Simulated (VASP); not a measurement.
LaTe: single point with PBE

Crystal: LaTe.

```
CELL_PARAMETERS angstrom
0.00000 3.21800 3.21800
3.21800 0.00000 3.21800
3.21800 3.21800 0.00000
ATOMIC_POSITIONS crystal
La 0.00000 0.00000 0.00000
Te 0.50000 0.50000 0.50000
```

- Program: VASP 6.6.1
- Task: single point
- Functional: PBE
- Potentials or basis: VASP PAW PBE potentials, release 64 (La, Te)
- Cutoff: 520 eV
- k mesh: 7 × 7 × 7
- Occupations: gaussian, width 0.011 eV
- Spin: no spin polarisation
- Further INCAR settings: ALGO = Fast; EDIFF = 1e-07

- Pressure: 1.3 GPa
- Band gap on the k mesh: none (metal or under the smearing width)

Levels at points of the mesh, in eV from the Fermi level:
| k point | band 5 | band 6 | band 7 | band 8 | band 9 | band 10 | band 11 | band 12 |
| --- | --- | --- | --- | --- | --- | --- | --- | --- |
| (0.00, 0.00, 0.00) | -12.42 | -2.42 | -2.42 | -2.42 | -0.11 | -0.11 | -0.11 | 0.96 |

Run time: 2.1 min on 1 thread of Intel(R) Xeon(R) Platinum 8488C (Sapphire Rapids), with other jobs on the host, peak memory 0.23 GiB.

The run has no spin-orbit coupling, so splittings on La, Te are missing.
